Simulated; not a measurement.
Input of a run:

Contents of input.yaml:

```yaml
crystal:
  lattice:
    - [-2.9683150457, 2.9683150457, 4.7856540259]
    - [2.9683150457, -2.9683150457, 4.7856540259]
    - [2.9683150457, 2.9683150457, -4.7856540259]
  atoms:
    - { symbol: Se, position: [0.11295678, 0.125, 0.48795678] }
    - { symbol: Se, position: [0.875, 0.36295678, 0.98795678] }
    - { symbol: Se, position: [0.375, 0.88704322, 0.01204322] }
    - { symbol: Se, position: [0.63704322, 0.625, 0.51204322] }
    - { symbol: Ge, position: [0.0, 0.0, 0.0] }
    - { symbol: Ge, position: [0.75, 0.25, 0.5] }
hamiltonian:
  xc: pbesol
  pseudopotentials: { kind: paw }
kpoints:
  mp_grid: { grid: [6, 6, 6] }
scf:
  occupations: { method: fermi_dirac, width: 0.05 }
output:
  forces: true
  stress: true
  eigenvalues: true
relax:
  f_tol: 0.01
  max_steps: 40
  cell: { stress_tol: 0.05 }
```

Potentials or basis: built-in PAW.

Command:

```console
$ dft run input.yaml --threads 2 --pin off --max-ram 5632MiB --backend cpu --events-out ev --progress --plain --runs-dir out
```

Question: What does it give for the band gap on the k mesh?

Answer: 1.35 eV, indirect (least direct gap 1.62 eV).

Question: What does it give for the space group after relaxing (to 0.05 Å)?

Answer: I-42d (No. 122).

Question: Predict the relaxed cell.

Answer: a = 6.312 Å, b = 6.312 Å, c = 6.312 Å, α = 125.32°, β = 125.32°, γ = 81.01°.

Final structure:
```
Se Ge
1.0
    -2.89899    2.89899    4.79902
     2.89899   -2.89899    4.79902
     2.89899    2.89899   -4.79902
Se Ge
4 2
Direct
  0.12508 0.12500 0.50008
  0.87500 0.37508 0.00008
  0.37500 0.87492 0.99992
  0.62492 0.62500 0.49992
  0.00000 0.00000 0.00000
  0.75000 0.25000 0.50000
```

Caveat: the plane-wave basis is chosen anew once the cell has moved, so the energies of steps on either side of that aren't comparable. A k mesh can miss the band edges.
